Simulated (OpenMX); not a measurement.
TlI: equation of state with PBE+D3

TlI:

```xyz
2
Lattice="4.1980 0.0000 0.0000 0.0000 4.1980 0.0000 0.0000 0.0000 4.1980" Properties=species:S:1:pos:R:3 pbc="T T T"
Tl    0.0000    0.0000    0.0000
I     2.0990    2.0990    2.0990
```

```
Program                           : OpenMX 3.8.5
Task                              : equation of state
Functional                        : PBE
Dispersion                        : D3
Potentials or basis               : OpenMX 2013 PBE set, Tl8.0-s3p2d2f1, I7.0-s3p2d2f1, fixed grid of 56 × 56 × 56 points
k mesh                            : 7 × 7 × 7
Occupations                       : fermi-dirac, width 0.05 eV
Spin                              : no spin polarisation
Mixing scheme                     : rmm-diisk
SCF threshold                     : 1e-08 Ha
Solver                            : band
Grid points, held for all volumes : 56 × 56 × 56
```

```yaml
Equilibrium_volume: "40.17 Å³/atom (rough: see the caveat)"
Bulk_modulus: 112 GPa (rough)
```

Energy against volume, from the lowest point:
```tsv
volume (Å³/atom)	energy (meV/atom)
34.772	249.23
35.511	235.14
36.251	88.08
36.991	79.75
37.731	74.03
38.471	5.34
39.211	0.00
```

Caveat: the basis has few d functions beyond the semicore shells, which can make volumes several per cent too large; the fit is doubtful: noisy points or a state that changes with volume; the minimum lies near or beyond the end of the volumes run; volumes in these bases differ from converged ones by about 1 %, for some elements by several; the basis of atomic orbitals isn't converged, which shifts pressures, moduli and gaps. Spin-orbit coupling is left out, which matters for the levels of I, Tl.
